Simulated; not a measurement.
TiAu under changes of volume

One of the cells (17.588 Å³/atom); the others are scaled copies at fixed shape and fractional positions:

```xyz
2
Lattice="2.9865 0.0000 0.0000 -1.4932 2.5864 0.0000 0.0000 0.0000 4.5540" Properties=species:S:1:pos:R:3 pbc="T T T"
Au    0.0000    1.7242    2.2770
Ti    0.0000    0.0000    0.0000
```

Measurements of this composition are mostly on another form, of space group No. 51.

```yaml
Program: an electronic-structure code
Functional: LDA
Potentials_or_basis: built-in PAW
Cutoff: "420 eV (not typed: the program's choice for these potentials)"
k_mesh: 10 × 10 × 6
Occupations: fermi-dirac, width 0.05 eV
Spin: no spin polarisation
```

| volume (Å³/atom) | energy over the lowest point (meV/atom) | pressure (GPa) |
| --- | --- | --- |
| 16.533 | 0.00 | -3.6 |
| 16.884 | 11.40 | -6.5 |
| 17.236 | 28.84 | -9.1 |
| 17.588 | 51.56 | -11.4 |
| 17.940 | 78.89 | -13.3 |
| 18.291 | 110.26 | -15.1 |
| 18.643 | ? | ? |

Problem. What does the run at 18.643 Å³/atom give?

Solution. Energy over the lowest point 145.16 meV/atom; pressure -16.6 GPa.

Worked out: A Birch-Murnaghan fit of order 3 (a polynomial in V^(-2/3)) to the other rows has its minimum at 16.14 Å³/atom, just outside them, with B0 = V·E''(V) = 163 GPa and B' = 4.8 at fixed shape and positions, which overstates the stiffness. It gives 145.28 meV/atom at 18.643 Å³/atom, against the run's 145.16, and -dE/dV = -16.7 GPa, against -16.6.

Energies are extrapolated to zero smearing.

Caveats: the PAW data sets come from PBE, with cores solved anew for the run's functional, which leaves a small shift of forces and pressure.

Timing: 7 timed runs behind this (LDA single point; inputs of 2 atoms) needed 3.1 to 4.3 s of wall time each (median 3.2 s), on 2 threads of Intel Xeon at 2.5 GHz (Skylake/Cascade Lake). Launch command: `dft run input.yaml --threads 2 --pin off --max-ram 5632MiB --backend cpu --events-out ev --progress --plain --runs-dir out`. The hosts were shared with other jobs. The program was a development build.
